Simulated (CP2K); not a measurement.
Runs of CP2K 2026.2 on TaSeS. The structure is trigonal, space group P3m1 (No. 156). Conventional cell: a = 3.433 Å, b = 3.433 Å, c = 6.400 Å, α = 90.00°, β = 90.00°, γ = 120.00°. Ta (site symmetry 3m) has 3 S at 2.49 Å and 3 Se at 2.62 Å as nearest neighbours. Around Se (site symmetry 3m) lie 3 Ta at 2.62 Å. S (site symmetry 3m) is surrounded by 3 Ta at 2.49 Å. The cell comes from a database or a generator and needn't be the stable form of this composition.

```tsv
task	level	potentials or basis	spin	fixed moment (μB)	cell	k mesh	smearing	EPS_DEFAULT	MAX_SCF	MIXING ALPHA	NBUFFER	NGRIDS	other keys	gap on the mesh (eV)	pressure (GPa)	largest force (eV/Å)
single point	LDA	POTENTIAL_UZH Ta GTH-PBE-q13, Se GTH-PBE-q6, S GTH-PBE-q6; ccGRB-D basis	off	-	as given	9 × 9 × 4	methfessel-paxton 0.05 eV	1.0E-10	100	0.4	8	5	-	none	(b)	(a)
single point	SG4+rVV10	POTENTIAL_UZH Ta GTH-PBE-q13, Se GTH-PBE-q6, S GTH-PBE-q6; TZVP-MOLOPT-PBE-GTH basis	collinear, ferromagnetic start	0.0	as given	9 × 9 × 4	fermi-dirac 0.05 eV	1.0E-10	150	0.2	10	5	-	-	-6.1	0.29
single point	BLYP	GTH_POTENTIALS Ta GTH-PBE-q13, Se GTH-BLYP-q6, S GTH-BLYP-q6; DZVP-MOLOPT-SR-GTH basis	off	-	as given	7 × 7 × 3	fermi-dirac 0.05 eV	1.0E-10	100	0.4	8	5	-	none	3.8	0.07
electron localisation function	vdW-DF-cx	GTH_POTENTIALS Ta GTH-PBE-q13, Se GTH-BLYP-q6, S GTH-BLYP-q6; TZVP-MOLOPT-SR-GTH, TZVP-MOLOPT-GTH basis	off	-	atoms moved at random, drawn with an rms of 0.1 Å	9 × 9 × 4	fermi-dirac 0.01 eV	1.0E-10	100	0.4	8	6	ngrids = 6	none	-2.0	1.43
projected density of states	LDA-PZ	GTH_POTENTIALS Ta GTH-PADE-q13, Se GTH-PADE-q6, S GTH-PADE-q6; TZVP-MOLOPT-PBE-GTH basis	off	-	as given	9 × 9 × 4	fermi-dirac 0.05 eV	1.0E-9	100	0.4	8	5	-	none	-6.1	0.22
```

Q: Fill in the values left out.

A: (a) 0.35; (b) -3.7.

Caveats: the basis of atomic orbitals isn't converged, which shifts pressures, moduli and gaps; the potentials were made for another functional, which shifts forces and pressure (some runs); the potentials were made for a functional far from this one (some runs); rVV10's b wasn't fitted to this functional (some runs); this functional lacks dispersion, which binds the layers, so the pressure and a relaxed spacing across them are unreliable (some runs).

A k mesh can miss the band edges, and the runs leave out spin-orbit coupling on Se, Ta.

A gap of «none» marks a metal or a gap under the smearing width.

Runs at the PBE level aren't shown here.

Timing: 5 timed runs behind this (inputs of 3 atoms) took 85 s to 9.2 min of wall time each (median 2.2 min), on one thread of Intel Xeon at 2.5 GHz (Skylake/Cascade Lake). Among them: LDA single point, 85 s; BLYP single point, 1.8 min. Launch command of the longest: `OMP_NUM_THREADS=1 cp2k.psmp -i tases_scf.inp -o tases_scf.out`. The times give a sense of scale, and aren't a controlled comparison. The hosts were shared with other jobs, which can slow a run.
